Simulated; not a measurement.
# MgTe: response to strain, part 2 of 2

Aim: deform MgTe (equal xx and yy strain of +1 %) and compute stress, forces and field gradients with LAPW, PAW and all-electron datasets made for the crystal.

DFT PBEsol; a database cell (COD). «Crystal datasets» are all-electron PAW datasets made for this crystal.

## 5. Datasets made for this crystal

File input.yaml:

```yaml
crystal:
  lattice:
    - [4.585402041, 0.0, 0.0]
    - [-2.2927010205, 3.971074654, 0.0]
    - [0.0, 0.0, 7.395]
  atoms:
    - { symbol: Mg, position: [0.3333333333, 0.6666666667, 0.0] }
    - { symbol: Mg, position: [0.6666666667, 0.3333333333, 0.5] }
    - { symbol: Te, position: [0.3333333333, 0.6666666667, 0.37] }
    - { symbol: Te, position: [0.6666666667, 0.3333333333, 0.87] }
kpoints:
  mp_grid: { grid: [9, 9, 5] }
scf:
  occupations: { method: fermi_dirac, width: 0.03 }
hamiltonian:
  xc: pbesol
  pseudopotentials: { kind: all_electron, datasets: crystal }
output:
  forces: true
  stress: true
  eigenvalues: true
  efg: { contact_densities: true }
```

Started as:

```bash
> dft run input.yaml --threads 1 --pin off --max-ram 6144MiB --backend cpu --events-out ev --progress --plain --runs-dir out
```

Standard output:

```text
hamiltonian.pseudopotentials.datasets: crystal makes datasets for this crystal and solves the spheres of its atoms anew in each pass: cutoff 220.0 eV, the density's 880.0 eV; for an error of 0.50 meV an atom under PBE, 2.0 meV for the cell; an energy difference from a run of another recipe may be off by several times the error for the cell, under r2SCAN by more, where some 0.1 meV an atom stays at smaller errors; Mg in spheres of 1.360 Å, 10 of its electrons in bands; Te in spheres of 1.376 Å, 16 of its electrons in bands
Te: output.efg is read without spin–orbit coupling, which moves field gradients at and beside such atoms by some per cent and up to a factor of two; PAW files take it under magnetization.noncollinear and magnetization.spin_orbit
Engine: dft
Pseudopotentials: kind: all_electron
Pseudopotential: Mg, paw, valence charge 10, recommended cutoff 220 eV (normal), Koelling and Harmon's equation, gaussian nucleus
Pseudopotential: Te, paw, valence charge 16, recommended cutoff 220 eV (normal), Koelling and Harmon's equation, gaussian nucleus
Functional definition: PBEsol
  exchange = pbesol_x
  correlation = pbesol_c
Crystal: 4 atoms, lattice volume = 134.655 Å³
Basis set: ecut = 220 eV, 989 PW (Γ), exchange–correlation on 48×48×72 points (8 copies of the dense FFT grid, shifted against one another)
Bands: 32, of which v1, the nominal top of the filled ones, is band 26 counted from 1 (25 counted from 0)
Symmetry: 12 space group operations
Space group: P63mc (ITA 186), of the structure as read, at distance tolerance 5.1e-5 Å
k-points: 36 of 405 (time reversal used)
Non-local potential: Mg, projectors of the file, l = 0: 3, l = 1: 3
Non-local potential: Te, projectors of the file, l = 0: 1, l = 1: 1, l = 2: 2
PAW form: soft (Blöchl's): semilocal exchange-correlation on the pseudo side does not see the compensation charge
PAW one-centre angular grid: Mg, 110 points (default); XC on its mesh's 2011 points in the sphere
PAW one-centre angular grid: Te, 590 points (default); XC on its mesh's 1857 points in the sphere
Initial density: superposition of atomic densities (neutral atoms: chi_scale 0, normalization atom)
Initial wavefunctions: pseudopotential atomic-orbital guess
Functional: x = pbesol(κ = 0.804, μ = 0.12345679012345678), c = pbesol(β = 0.046)
iter 1 solved again at ethr=2.94e-3 eV; its pass at ethr=1.00e-1 eV (dr2=1.53e0 eV) is discarded
SCF iter   1: F=—  HF=-380494.843813 eV  |F-HF|=—  |Δ(HF+E_count)|=         —  Δρ=2.45e-2  dr2=1.49e0  ethr=2.94e-3  ⟨swp⟩=4.2  Hψ=6322  notcnv=0
preconditioner: auto → Resta (q_TF=auto, 2.328 Å⁻¹)  ε∞=3.1  [insulator: Δε(μ)=2.664 eV  Ē_g=8.862 eV  σ=0.030 eV  W_gap=1.00  n_scr=34 (ndim 8)  ℏωp=12.8 eV  f_vac=0.049  D(μ)=0.00/eV (n_scr^D=0)  ε∞_Penn≈3.1]
SCF iter   2: F=—  HF=-380494.517668 eV  |F-HF|=—  |Δ(HF+E_count)|=   3.26e-1  Δρ=1.30e-2  dr2=3.61e-1  ethr=2.87e-3  ⟨swp⟩=3.1  Hψ=2628  notcnv=0
iter 3 solved again at ethr=3.70e-5 eV; its pass at ethr=6.95e-4 eV (dr2=1.92e-2 eV) is discarded
SCF iter   3: F=—  HF=-380494.469263 eV  |F-HF|=—  |Δ(HF+E_count)|=   4.84e-2  Δρ=3.56e-3  dr2=1.83e-2  ethr=3.70e-5  ⟨swp⟩=3.8  Hψ=5589  notcnv=0  defer=6
SCF iter   4: F=—  HF=-380494.472035 eV  |F-HF|=—  |Δ(HF+E_count)|=   2.77e-3  Δρ=1.61e-3  dr2=3.65e-3  ethr=3.52e-5  ⟨swp⟩=2.7  Hψ=2332  notcnv=0  defer=5
SCF iter   5: F=—  HF=-380494.473964 eV  |F-HF|=—  |Δ(HF+E_count)|=   1.93e-3  Δρ=2.16e-4  dr2=9.32e-5  ethr=7.02e-6  ⟨swp⟩=3.4  Hψ=2513  notcnv=0  defer=2
SCF iter   6: F=—  HF=-380494.474112 eV  |F-HF|=—  |Δ(HF+E_count)|=   1.48e-4  Δρ=8.77e-5  dr2=1.98e-5  ethr=1.79e-7  ⟨swp⟩=3.1  Hψ=2951  notcnv=0  defer=1
SCF iter   7: F=—  HF=-380494.474146 eV  |F-HF|=—  |Δ(HF+E_count)|=   3.46e-5  Δρ=2.92e-5  dr2=2.04e-6  ethr=3.81e-8  ⟨swp⟩=3.1  Hψ=2389  notcnv=0  defer=1
SCF iter   8: F=—  HF=-380494.474148 eV  |F-HF|=—  |Δ(HF+E_count)|=   1.52e-6  Δρ=9.94e-6  dr2=1.31e-7  ethr=3.92e-9  ⟨swp⟩=3.2  Hψ=2779  notcnv=0  defer=1
SCF iter   9: F=—  HF=-380494.474148 eV  |F-HF|=—  |Δ(HF+E_count)|=   9.83e-8  Δρ=2.79e-6  dr2=2.48e-8  ethr=2.51e-10  ⟨swp⟩=3.0  Hψ=2619  notcnv=0  defer=1
SCF iter  10: F=—  HF=-380494.474161 eV  |F-HF|=—  |Δ(HF+E_count)|=   1.36e-5  Δρ=5.63e-6  dr2=9.30e-9  ethr=4.77e-11  ⟨swp⟩=4.0  Hψ=3473  notcnv=0
SCF iter  11: F=—  HF=-380494.474161 eV  |F-HF|=—  |Δ(HF+E_count)|=   9.62e-7  Δρ=2.17e-5  dr2=1.24e-6  ethr=1.79e-11  ⟨swp⟩=5.0  Hψ=3458  notcnv=0
SCF iter  12: F=—  HF=-380494.474161 eV  |F-HF|=—  |Δ(HF+E_count)|=   8.95e-7  Δρ=1.03e-5  dr2=2.62e-7  ethr=1.79e-11  ⟨swp⟩=4.9  Hψ=3898  notcnv=0
SCF iter  13: F=-380494.474161 eV  HF=-380494.474161 eV  |F-HF|=4.25e-9  |Δ(HF+E_count)|=   7.78e-8  Δρ=2.01e-6  dr2=8.00e-9  ethr=1.79e-11  ⟨swp⟩=4.0  Hψ=3378  notcnv=0
SCF 1 converged in 13 iterations: F = -380494.474159 eV  dr2 = 8.00e-9
  Residual-converged pass: ⟨swp⟩=3.2  Hψ=2093  notcnv=0  max |occ|·‖R‖ = 6.4e-6 eV (tolerance 6.7e-6 eV)  dr2=7.89e-9  dr2_onsite=1.61e-8  max |Δocc| = 6.6e-24
SCF converged after 13 iterations
Free energy (F): -380494.474159 eV
Harris-Foulkes:  -380494.474159 eV  (|F-HF|=4.25e-9)
Internal energy: -380494.474159 eV  (E = F + TS)
E sigma→0 (E₀):  -380494.474159 eV
Past the cutoff: the bands carry plane waves up to 1.75 times it, of which those up to 1.5 times it add -0.000315 eV an atom, each by itself; the spheres take 0.000757 eV an atom off the energy for waves past 1.75 times it
By the cutoff:   a pressure is off by up to 0.008 GPa (1.2 times the spheres' own share and the shells' term, over an atom's volume, and 0.004 GPa: a bound that held against runs at twice the plane waves)
Past the cutoffs: a stress includes 0.0030 GPa for waves and charges beyond them, in addition to the slope of what the spheres take
In the spheres:  the bands' charges fall short by 1.6e-6 e at most (sound up to 1e-3)
Fermi energy:    6.390731 eV
--- Per-component energies (eV) ---
  The terms above E_closure are by the made datasets' own strengths, without shells solved beside the bands.
--- Forces (eV/Å), atoms counted from 1 ---
  atom   1  Mg     0.00000000    -0.00000000    -0.27313984
  atom   2  Mg     0.00000000     0.00000000    -0.27313984
  atom   3  Te     0.00000000    -0.00000000     0.27314672
  atom   4  Te    -0.00000000     0.00000000     0.27314672
  max |Σ_I F_I| component: 1.38e-5 eV/Å
--- Stress (GPa, compression-positive) ---
       -0.808094      -0.000000       0.000000
        0.000000      -0.808094       0.000000
        0.000000       0.000000       0.874818
  P = ⅓ Tr σ = -0.2471 GPa (-2.471 kbar)
--- PAW observables at the nuclei: V_zz in 10²¹ V/m², potentials from the cell's mean, atoms counted from 1 ---
  atom   1  Mg V_zz =    -0.358732   η = 0.0000   by run symmetry: allowed
            electrostatic potential = -1097.946443 V   contact ρ = 7768.476877 e/Å³
  atom   2  Mg V_zz =    -0.358732   η = 0.0000   by run symmetry: allowed
            electrostatic potential = -1097.946443 V   contact ρ = 7768.476877 e/Å³
  atom   3  Te V_zz =    -0.176304   η = 0.0000   by run symmetry: allowed
            electrostatic potential = -8641.694267 V   contact ρ = 1466447.646682 e/Å³
  atom   4  Te V_zz =    -0.176304   η = 0.0000   by run symmetry: allowed
            electrostatic potential = -8641.694267 V   contact ρ = 1466447.646682 e/Å³
--- Band table (eV; the first three rows and the last of 36) ---
  k-point 0: bands = ["-69.5902", "-69.5902", "-36.5383", "-36.5383", "-36.5383", "-36.5383", "-36.5356", "-36.5355", "-29.8758", "-29.8754", "-29.8709", "-29.8709", "-29.8708", "-29.8708", "-29.8633", "-29.8633", "-29.8630", "-29.8630", "-5.0822", "-4.4573", "1.8580", "4.6877", "4.6877", "5.1298", "5.1948", "5.1948", "7.5396", "8.0902", "10.4159"]
  k-point 1: bands = ["-69.5902", "-69.5902", "-36.5383", "-36.5383", "-36.5383", "-36.5383", "-36.5356", "-36.5355", "-29.8757", "-29.8755", "-29.8709", "-29.8709", "-29.8708", "-29.8708", "-29.8633", "-29.8633", "-29.8630", "-29.8630", "-5.0311", "-4.5278", "2.0796", "4.5667", "4.7314", "4.7314", "5.1410", "5.1410", "8.0560", "8.1923", "10.4297"]
  k-point 2: bands = ["-69.5902", "-69.5902", "-36.5383", "-36.5383", "-36.5383", "-36.5383", "-36.5355", "-36.5355", "-29.8756", "-29.8756", "-29.8709", "-29.8709", "-29.8708", "-29.8708", "-29.8632", "-29.8632", "-29.8631", "-29.8631", "-4.8902", "-4.6993", "2.6949", "3.5850", "4.8501", "4.8501", "5.0061", "5.0061", "8.4516", "8.5928", "10.5492"]
  k-point 35: bands = ["-69.5902", "-69.5902", "-36.5384", "-36.5384", "-36.5384", "-36.5384", "-36.5355", "-36.5355", "-29.8753", "-29.8753", "-29.8710", "-29.8710", "-29.8709", "-29.8708", "-29.8631", "-29.8630", "-29.8630", "-29.8630", "-4.3410", "-4.3410", "2.2500", "2.2500", "3.1100", "3.4202", "4.4657", "4.4657", "9.1597", "9.1597", "9.7110"]
```

Wall time 69 s (1 thread of Arm Neoverse N1, shared host); peak memory 0.75 GiB.


## 6. Stress and forces compared

Stress (GPa, compression positive):

```
          method     xx     yy    zz    yz    xz    xy
            LAPW  -0.81  -0.81  0.88  0.00  0.00  0.00
             PAW  -0.80  -0.80  0.88  0.00  0.00  0.00
crystal datasets  -0.81  -0.81  0.87  0.00  0.00  0.00
```

Forces (eV/Å):

```
atom  LAPW x  LAPW y  LAPW z  PAW x  PAW y   PAW z  crystal datasets x  crystal datasets y  crystal datasets z
 Mg1   0.000   0.000  -0.273  0.000  0.000  -0.273               0.000               0.000              -0.273
 Mg2   0.000   0.000  -0.273  0.000  0.000  -0.273               0.000               0.000              -0.273
 Te3   0.000   0.000   0.273  0.000  0.000   0.273               0.000               0.000               0.273
 Te4   0.000   0.000   0.273  0.000  0.000   0.273               0.000               0.000               0.273
```

| method | pressure (GPa) | gap on the k mesh (eV) | largest force (eV/Å) | Vzz Mg1 (10²¹ V/m²) | Vzz Te3 (10²¹ V/m²) | SCF cycles, all passes |
| --- | --- | --- | --- | --- | --- | --- |
| LAPW | -0.25 | 2.34 | 0.273 | – | – | 8 |
| PAW | -0.24 | 2.34 | 0.273 | -0.33 | -0.17 | 6 |
| crystal datasets | -0.25 | 2.34 | 0.273 | -0.36 | -0.18 | 13 |

## 7. Results

What follows sums up all 2 parts.

```
                                 quantity                                              value
                                 pressure  LAPW -0.25, PAW -0.24, crystal datasets -0.25 GPa
largest shear or deviatoric stress (LAPW)                                           1.12 GPa
```

**Reading.** The largest part of the stress beyond the pressure is 1.12 GPa in size, in the zz component; the atoms are carried along and not relaxed. No run of the undeformed cell stands beside it, so the pressure holds what the given cell had before the change. PAW: stress within 0.01 GPa of LAPW, forces within 1 meV/Å. Crystal datasets: stress within 0.01 GPa of LAPW, forces within 1 meV/Å. Spin-orbit coupling is left out, though the cell holds Te; in elements this heavy it can shift bands and gaps by tenths of an eV.

These are semilocal Kohn-Sham gaps, which aren't the measured quantity. Such gaps usually fall short of the measured ones; spin-orbit coupling, left out here, narrows gaps with Te, so the two errors partly cancel.
